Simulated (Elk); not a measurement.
# Pb in Elk: convergence with k mesh

Pb:

```
CELL_PARAMETERS angstrom
-1.97966 1.97966 1.97966
1.97966 -1.97966 1.97966
1.97966 1.97966 -1.97966
ATOMIC_POSITIONS crystal
Pb 0.00000 0.00000 0.00000
```

This isn't the form of Pb at room conditions, which is fcc.

| Property | Result |
| --- | --- |
| Program | Elk 11.2.3 (patched build) |
| Task | convergence study |
| Functional | PBE |
| Potentials or basis | APW+lo |
| rgkmax | 8 |
| k mesh | 2 × 2 × 2 |
| Occupations | fermi-dirac, width 0.05 eV |
| Spin | no spin polarisation |

These are the settings of the first run; the series varies k mesh, with any setting tied to it.

Hardware: 4 threads of Arm Neoverse V2, on a shared host.

```tsv
k mesh	energy less the tightest run, at zero smearing (meV/atom)	SCF cycles	CPU time (s)	peak memory (GiB)
2 × 2 × 2	-1735.73	17	4.5	0.08
3 × 3 × 3	111.49	17	4.7	0.08
4 × 4 × 4	204.74	17	5.4	0.08
6 × 6 × 6	-6.03	17	6.9	0.08
7 × 7 × 7	-24.43	17	7.4	0.09
9 × 9 × 9	19.35	17	10	0.09
11 × 11 × 11	-1.62	17	14	0.09
13 × 13 × 13	0.00	17	18	0.09
```

Not settled before the last step: the energy (to 1 meV/atom). Meshes of other sizes hit other points, so gaps and Fermi surfaces needn't settle smoothly. The tightest run that finished is the yardstick and may itself not be fully converged.

Caveat, for the tightest run too: some core charge leaks from the spheres. Spin-orbit coupling is left out, which matters for the levels of Pb.
